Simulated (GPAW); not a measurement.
# TePd (P6_3/mmc) in GPAW: convergence with smearing function

Aim: find how far smearing function must go before the results for TePd settle, at PBEsol. This setting moves, with any that are tied to it; all else stays.

Program: GPAW 26.7.0. These are calculated values, not measurements. Logs are shortened: lines on timing, memory, paths and dates and some standing lists are left out, and cuts for length are marked. The log counts tension as positive stress, the text compression.

### Step 1. Starting point

It takes space group P6_3/mmc (No. 194, hexagonal). Conventional cell: a = 4.152 Å, b = 4.152 Å, c = 5.672 Å, α = 90.00°, β = 90.00°, γ = 120.00°. Te (site symmetry -6m2) is surrounded by 6 Pd at 2.79 Å. Pd (site symmetry -3m) has 6 Te at 2.79 Å and 2 Pd at 2.84 Å as nearest neighbours.

### Step 2. With smearing function fermi-dirac

run.py reads:

```python
from ase import Atoms
from ase.dft.bandgap import bandgap
from ase.io import write
from ase.units import GPa
from gpaw import GPAW, PW, setup_paths

setup_paths.insert(0, '.')

atoms = Atoms(['Te', 'Te', 'Pd', 'Pd'],
              cell=[[4.1521, 0.0, 0.0],
                    [-2.07605, 3.5958240791, 0.0],
                    [0.0, 0.0, 5.6719]],
              scaled_positions=[[0.6666666667, 0.3333333333, 0.75],
                                [0.3333333333, 0.6666666667, 0.25],
                                [0.0, 0.0, 0.5],
                                [0.0, 0.0, 0.0]],
              pbc=True)

calc = GPAW(mode=PW(600),
            xc='PBEsol',
            kpts={'size': (5, 5, 3), 'gamma': True},
            occupations={'name': 'fermi-dirac', 'width': 0.1},
            nbands=39,
            convergence={'density': 1e-05, 'energy': 1e-05},
            maxiter=100,
            txt='gpaw.txt')
atoms.calc = calc
energy = atoms.get_potential_energy()
forces = atoms.get_forces()
stress = atoms.get_stress()
calc.write('gs.gpw')
write('result.traj', atoms)
print(f'Energy: {energy:.6f} eV')
print('Forces (eV/A):')
print(forces.round(4))
print('Stress (GPa):', (stress / GPa).round(3))
print('Fermi level:', round(calc.get_fermi_level(), 4), 'eV')
print(f'Gap: {bandgap(calc)[0]:.4f} eV, direct: {bandgap(calc, direct=True)[0]:.4f} eV')
```

Potentials or basis: PAW data sets generated in the run's folder for this functional, pw.

Launch:

```sh
$ gpaw-setup -f PBEsol Pd Te
$ OMP_NUM_THREADS=1 python run.py
```

gpaw.txt:

```text
__  _  _
 | _ |_)|_||  |
 |__||  | ||/\| - 26.7.0

Input parameters:
  mode=PW(ecut=600.0),
  convergence={'density': 1e-05, 'energy': 1e-05},
  kpts=MonkhorstPack(size=(5, 5, 3), gamma=True),
  maxiter=100,
  nbands=39,
  occupations=Occupations(name='fermi-dirac', width=0.1),
  xc=XC(name='PBEsol')

Diagonalizing LCAO Hamiltonian
Converting LCAO to pw mode

             Te

       PdTe

       Pd

Atoms  # Å, Bohr magnetons
|   | symbol |         x |        y |        z |    initial magnetic moments |
|---|--------|-----------|----------|----------|-----------------------------|
| 0 |     Te |  2.076050 | 1.198608 | 4.253925 | ( 0.0000,  0.0000,  0.0000) |
| 1 |     Te | -0.000000 | 2.397216 | 1.417975 | ( 0.0000,  0.0000,  0.0000) |
| 2 |     Pd |  0.000000 | 0.000000 | 2.835950 | ( 0.0000,  0.0000,  0.0000) |
| 3 |     Pd |  0.000000 | 0.000000 | 0.000000 | ( 0.0000,  0.0000,  0.0000) |

Unit cell  # Å
| periodic |         x |        y |        z |  lengths |     angles |
|----------|-----------|----------|----------|----------|------------|
|      yes |  4.152100 | 0.000000 | 0.000000 | 4.152100 |  90.000000 |
|      yes | -2.076050 | 3.595824 | 0.000000 | 4.152100 |  90.000000 |
|      yes |  0.000000 | 0.000000 | 5.671900 | 5.671900 | 120.000000 |

Number of symmetries: 12
Symmetry operations  # r_c * U_cc + t_c -> r_c
|    | kind |            matrix            |
|----|------|------------------------------|
|  0 |  σ   |  1, 1, 0,  0,-1, 0,  0, 0, 1 |
|  1 |  S6  |  1, 1, 0, -1, 0, 0,  0, 0,-1 |
|  2 |  E   |  1, 0, 0,  0, 1, 0,  0, 0, 1 |
|  3 |  C2  |  1, 0, 0, -1,-1, 0,  0, 0,-1 |
|  4 |  C2  |  0, 1, 0,  1, 0, 0,  0, 0,-1 |
|  5 |  C3  |  0, 1, 0, -1,-1, 0,  0, 0, 1 |
|  6 |  S6  |  0,-1, 0,  1, 1, 0,  0, 0,-1 |
|  7 |  σ   |  0,-1, 0, -1, 0, 0,  0, 0, 1 |
|  8 |  σ   | -1, 0, 0,  1, 1, 0,  0, 0, 1 |
|  9 |  i   | -1, 0, 0,  0,-1, 0,  0, 0,-1 |
| 10 |  C3  | -1,-1, 0,  1, 0, 0,  0, 0, 1 |
| 11 |  C2  | -1,-1, 0,  0, 1, 0,  0, 0,-1 |

BZ-sampling:
  Number of BZ points: 75
  Number of IBZ points: 12

  Monkhorst-Pack size: [5, 5, 3]
  Monkhorst-Pack shift: [0, 0, 0]

K-points  # in reciprocal-cell coordinates
|     |                                coordinates |     weight |
|-----|--------------------------------------------|------------|
|   0 | (  0.00000000,   0.00000000,   0.00000000) | 0.01333333 |
|   1 | (  0.00000000,   0.00000000,   0.33333333) | 0.02666667 |
|   2 | (  0.20000000,   0.00000000,  -0.33333333) | 0.08000000 |
|   3 | (  0.20000000,   0.00000000,   0.00000000) | 0.08000000 |
|   4 | (  0.20000000,   0.00000000,   0.33333333) | 0.08000000 |
|   5 | (  0.40000000,  -0.20000000,   0.00000000) | 0.08000000 |
|   6 | (  0.40000000,  -0.20000000,   0.33333333) | 0.16000000 |
|   7 | (  0.40000000,   0.00000000,  -0.33333333) | 0.08000000 |
|   8 | (  0.40000000,   0.00000000,   0.00000000) | 0.08000000 |
|   9 | (  0.40000000,   0.00000000,   0.33333333) | 0.08000000 |
| ... |                                            |            |
|  11 | (  0.40000000,   0.40000000,   0.33333333) | 0.16000000 |

Plane wave coefficients: 2850
Cutoff: 600.0 eV

Spin-components: 1 (collinear spins)
Bands:           39
Projectors:      22
Spin-degeneracy: 2
Datatype:        complex128

Parallelization:
  kpt:    1
  domain: 1
  band:   1

Density:
  Valence electrons: 44.0
  Components: 1
  Grid points: [24 24 35]
  Charge: 0.0  # |e|

Potential:
  Grid points: [24 24 35]

species:
  Te:
    name:    Tellurium
    Z:       52.0
    valence: 6
    core:    46
    charge:  0.0  # [|e|]
    compensation charges:
      type: gauss
      rc: 0.36  # [Å]
      lmax: 2
    cutoffs:
      filter: 2.09  # [Å]
      core: 3.17  # [Å]
    projectors
    | kind |    occ | energy [eV] | rcut [Å] |
    |------|--------|-------------|----------|
    |   5s |  2.000 |     -15.132 |    1.180 |
    |   5p |  4.000 |      -5.970 |    1.196 |
    |    s |        |      12.080 |    1.180 |
    |    p |        |      21.241 |    1.196 |
    |    d |        |       0.000 |    1.238 |

    Using partial waves for Te as LCAO basis

  Pd:
    name:    Palladium
    Z:       46.0
    valence: 16
    core:    30
    charge:  0.0  # [|e|]
    compensation charges:
      type: gauss
      rc: 0.38  # [Å]
      lmax: 2
    cutoffs:
      filter: 2.38  # [Å]
      core: 2.28  # [Å]
    projectors
    | kind |    occ | energy [eV] | rcut [Å] |
    |------|--------|-------------|----------|
    |   5s |  0.000 |      -3.290 |    1.228 |
    |   4p |  6.000 |     -51.151 |    1.360 |
    |   5p |  0.000 |      -0.235 |    1.360 |
    |   4d | 10.000 |      -4.049 |    1.228 |
    |    s |        |      23.922 |    1.228 |
    |    d |        |      23.162 |    1.228 |

    Using partial waves for Pd as LCAO basis

Reference energy: -643745.017528  # eV

eigensolver:
  PPCG
  Converge bands: occupied
  niter=2

density mixing:
  MSR1-Mixer
  Pratt-step length: 0.05
  Maximum mixing coefficient: 0.75
  Old densities: 10
  SVD Regularization: 0.005
  Good broyden scale: 1.0
  Trust region scale: 1.0
  Backstep threshold: 4.0
  History deletion threshold: 6.0
  Fourier metric: weight=20.0, sigma=0.015

occupation numbers:
  Fermi-Dirac:
    width: 0.1000  # eV

poisson solver:
  ecut: 4800.0  # eV

xc functional:
  name: PBEsol with 2 nearest neighbor stencil

convergence criteria:
[... 6 lines left out ...]
|iter     | |      energy | eigst |  dens |
|---------|-|-------------|-------|-------|
|iter:   1| |  -21.170202 | +0.70 |       |
|iter:   2| |  -20.120140 | -1.07 | -0.96 |
|iter:   3| |  -18.455811 | -0.57 | -1.03 |
|iter:   4| |  -17.971551 | -1.66 | -1.48 |
|iter:   5| |  -17.940785 | -2.76 | -1.83 |
|iter:   6| |  -17.922952 | -3.16 | -1.96 |
|iter:   7| |  -17.921304 | -3.98 | -2.60 |
|iter:   8| |  -17.921253 | -5.17 | -3.23 |
|iter:   9| |  -17.921261c| -6.60 | -3.98 |
|iter:  10| |  -17.921260c| -7.46c| -4.39 |
|iter:  11| |  -17.921260c| -7.89c| -5.09c|

Converged in 11 steps
Energy contributions relative to reference atoms: (reference = -643745.017528)

Energy contributions:
  Kinetic:           3.595027
  Coulomb:         -11.014705
  Zero:             -0.218963
  External:          0.000000
  Xc:              -10.242689
  Entropy:          -0.079862
  Spinorbit:         0.000000
  ----------------------------
  Free energy:     -17.961191
  Extrapolated:    -17.921260

dipole moment: (-12.291770, -21.289969, -16.791026)  # |e|*Ang

Fermi level: 8.886
Eigenvalues  # (at kpt = [0.000, 0.000, 0.000])
| band index |      eig [eV] | occ [0-2] |
|------------|---------------|-----------|
|          0 |       -41.654 |     2.000 |
|        ... |               |           |
|         13 |         5.114 |     2.000 |
|         14 |         5.576 |     2.000 |
|         15 |         5.576 |     2.000 |
|         16 |         6.626 |     2.000 |
|         17 |         6.626 |     2.000 |
|         18 |         7.674 |     2.000 |
[... 8 lines left out ...]
|         27 |        13.984 |     0.000 |
|         28 |        16.956 |     0.000 |
|        ... |               |           |
|         38 |        20.708 |     0.000 |

No gap
No difference between direct/indirect transitions

Forces  # eV/Ang
|        x |        y |        z |
|----------|----------|----------|
|  0.00000 | -0.00000 |  0.00012 |  # Te   0
|  0.00000 |  0.00000 | -0.00012 |  # Te   1
|  0.00000 | -0.00000 |  0.00000 |  # Pd   2
| -0.00000 |  0.00000 |  0.00000 |  # Pd   3

Stress tensor  # eV/Ang^3
|        x |         y |         z |
|----------|-----------|-----------|
| 0.005539 |  0.000000 |  0.000000 |
| 0.000000 |  0.005539 | -0.000000 |
| 0.000000 | -0.000000 |  0.010939 |

# Writing to gs.gpw (mode='')
```

stdout:

```text
Energy: -17.921260 eV
Forces (eV/A):
[[ 0.     -0.      0.0001]
 [ 0.      0.     -0.0001]
 [ 0.     -0.      0.    ]
 [-0.      0.      0.    ]]
Stress (GPa): [ 0.887  0.887  1.753 -0.     0.     0.   ]
Fermi level: 8.8859 eV
Gap: 0.0000 eV, direct: 0.0000 eV
```

Run time: 31 s. Hardware: 1 thread of Arm Neoverse V2, shared host; peak memory 0.19 GiB.

What came out:

```
Free energy            : -17.9612 eV
Pressure               : -1.2 GPa
Band gap on the k mesh : none (metal or under the smearing width)
```

### Step 3. With smearing function gaussian

Edit run.py of step 2 so:

```diff
@@ -21,3 +21,3 @@
             kpts={'size': (5, 5, 3), 'gamma': True},
-            occupations={'name': 'fermi-dirac', 'width': 0.1},
+            occupations={'name': 'methfessel-paxton', 'order': 0, 'width': 0.1},
             nbands=39,
```

Potentials or basis: PAW data sets generated in the run's folder for this functional, pw.

Launch:

```sh
$ gpaw-setup -f PBEsol Pd Te
$ OMP_NUM_THREADS=1 python run.py
```

It took 31 s on 1 thread of Arm Neoverse V2, shared host; peak memory 0.19 GiB.

The run converged. Its results:

* Free energy: -17.9218 eV
* Pressure: -1.3 GPa
* Band gap on the k mesh: none (metal or under the smearing width)

### Step 4. With smearing function marzari-vanderbilt

Edit run.py of step 3 so:

```diff
@@ -21,3 +21,3 @@
             kpts={'size': (5, 5, 3), 'gamma': True},
-            occupations={'name': 'methfessel-paxton', 'order': 0, 'width': 0.1},
+            occupations={'name': 'marzari-vanderbilt', 'width': 0.1},
             nbands=39,
```

Launch:

```sh
$ gpaw-setup -f PBEsol Pd Te
$ OMP_NUM_THREADS=1 python run.py
```

It took 31 s on 1 thread of Arm Neoverse V2, shared host; peak memory 0.19 GiB.

Results (log left out):

| Quantity | Value |
| --- | --- |
| Free energy | -17.9141 eV |
| Pressure | -1.3 GPa |
| Band gap on the k mesh | none (metal or under the smearing width) |

### Step 5. With smearing function methfessel-paxton

Edit run.py of step 4 so:

```diff
@@ -21,3 +21,3 @@
             kpts={'size': (5, 5, 3), 'gamma': True},
-            occupations={'name': 'marzari-vanderbilt', 'width': 0.1},
+            occupations={'name': 'methfessel-paxton', 'width': 0.1, 'order': 1},
             nbands=39,
```

Launch:

```sh
$ gpaw-setup -f PBEsol Pd Te
$ OMP_NUM_THREADS=1 python run.py
```

Run time: 31 s. Hardware: 1 thread of Arm Neoverse V2, shared host; peak memory 0.19 GiB.

It converged, with:

| Item | Value |
| --- | --- |
| Free energy | -17.9115 eV |
| Pressure | -1.3 GPa |
| Band gap on the k mesh | none (metal or under the smearing width) |

### Step 6. With smearing function tetrahedron-method

Edit run.py of step 5 so:

```diff
@@ -21,3 +21,3 @@
             kpts={'size': (5, 5, 3), 'gamma': True},
-            occupations={'name': 'methfessel-paxton', 'width': 0.1, 'order': 1},
+            occupations={'name': 'tetrahedron-method'},
             nbands=39,
```

Potentials or basis: PAW data sets generated in the run's folder for this functional, pw.

Launch:

```sh
$ gpaw-setup -f PBEsol Pd Te
$ OMP_NUM_THREADS=1 python run.py
```

Wall time 30 s (1 thread of Arm Neoverse V2, shared host); peak memory 0.19 GiB.

The run converged. Its results:

- Free energy: -17.8605 eV
- Pressure: -1.1 GPa
- Band gap on the k mesh: none (metal or under the smearing width)

### Step 7. With smearing function improved-tetrahedron-method

Edit run.py of step 6 so:

```diff
@@ -21,3 +21,3 @@
             kpts={'size': (5, 5, 3), 'gamma': True},
-            occupations={'name': 'tetrahedron-method'},
+            occupations={'name': 'improved-tetrahedron-method'},
             nbands=39,
```

Launch:

```sh
$ gpaw-setup -f PBEsol Pd Te
$ OMP_NUM_THREADS=1 python run.py
```

Wall time 30 s (1 thread of Arm Neoverse V2, shared host); peak memory 0.19 GiB.

It converged, with:

- Free energy: -17.9126 eV
- Pressure: -1.3 GPa
- Band gap on the k mesh: none (metal or under the smearing width)

### Step 8. With smearing function fixed

Edit run.py of step 7 so:

```diff
@@ -21,3 +21,3 @@
             kpts={'size': (5, 5, 3), 'gamma': True},
-            occupations={'name': 'improved-tetrahedron-method'},
+            occupations={'width': 0.0},
             nbands=39,
```

Launch:

```sh
$ gpaw-setup -f PBEsol Pd Te
$ OMP_NUM_THREADS=1 python run.py
```

Run time: 30 s. Hardware: 1 thread of Arm Neoverse V2, shared host; peak memory 0.19 GiB.

Results (log left out):

```
Free energy            : -17.9072 eV
Pressure               : -1.3 GPa
Band gap on the k mesh : none (metal or under the smearing width)
```

### Step 9. Result

```
          smearing function  energy less the tightest run, at zero smearing (meV/atom)  pressure (GPa)  SCF cycles  CPU time (s)  peak memory (GiB)
                fermi-dirac                                                      -3.53           -1.18          11            31               0.19
                   gaussian                                                      -1.13           -1.28          12            31               0.19
         marzari-vanderbilt                                                      -1.73           -1.31          12            31               0.19
          methfessel-paxton                                                      -0.59           -1.30          12            31               0.19
         tetrahedron-method                                                      11.65           -1.14          11            30               0.19
improved-tetrahedron-method                                                      -1.36           -1.30          11            30               0.19
                      fixed                                                       0.00           -1.30          12            30               0.19
```

Against the tightest run, the pressure stays within 0.1 GPa from improved-tetrahedron-method on. Not settled before the last step: the energy (to 1 meV/atom). Narrower smearing needs a denser k mesh, so at a fixed mesh the narrowest width isn't the most accurate. The tightest run that finished is the yardstick and may itself not be fully converged.

Caveats: all runs use coarse meshes.
